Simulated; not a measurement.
The system is BaSn5.

```
Ba Sn
1.0
     5.38735    0.00000    0.00000
    -2.69367    4.66558    0.00000
     0.00000    0.00000    7.31306
Ba Sn
1 5
Direct
  0.00000 0.00000 0.50000
  0.33333 0.66667 0.79599
  0.33333 0.66667 0.20401
  0.66667 0.33333 0.20401
  0.00000 0.00000 0.00000
  0.66667 0.33333 0.79599
```

The cell is a database's computed one.

| Quantity | Value |
| --- | --- |
| Program | unnamed code |
| Task | relaxation of cell and atoms |
| Functional | PBE |
| Potentials or basis | built-in PAW |
| Cutoff | 420 eV (not typed: the program's choice for these potentials) |
| k mesh | 6 × 6 × 4 |
| Occupations | fermi-dirac, width 0.05 eV |
| Spin | no spin polarisation |

At the start: volume 30.64 Å³/atom.

Question: Where does the relaxation end?

Answer: It ends after 4 steps and the volume is 30.94 Å³/atom (+1.0 %); space group P6/mmm (No. 191, to 0.05 Å).

Step by step:
| step | energy change (eV) | largest force (eV/Å) | volume (Å³) |
| --- | --- | --- | --- |
| 1 | 0.0000 | 0.0157 | 183.81 |
| 2 | -0.0274 | 0.0125 | 186.37 |
| 3 | -0.0285 | 0.0008 | 185.66 |
| 4 | -0.0288 | 0.0008 | 185.66 |

Final structure:
```xyz
6
Lattice="5.4595 0.0000 0.0000 -2.7298 4.7281 0.0000 0.0000 0.0000 7.1927" Properties=species:S:1:pos:R:3 pbc="T T T"
Ba    0.0000    0.0000    3.5963
Sn    0.0000    3.1520    5.7076
Sn    0.0000    3.1520    1.4850
Sn    2.7298    1.5760    1.4850
Sn    0.0000    0.0000    0.0000
Sn    2.7298    1.5760    5.7076
```

Caveat: the plane-wave basis is chosen anew once the cell has moved, so the energies of steps on either side of that aren't comparable.

Timing: the PBE cell relaxation behind this (6 atoms in its input) took 25 s on 2 threads of Arm Neoverse V2, with a peak memory of 0.55 GiB. Launch command: `dft run input.yaml --threads 2 --pin off --max-ram 5632MiB --backend cpu --events-out ev --progress --plain --runs-dir out`. The host was shared, so the time is rough. The program was a development build.
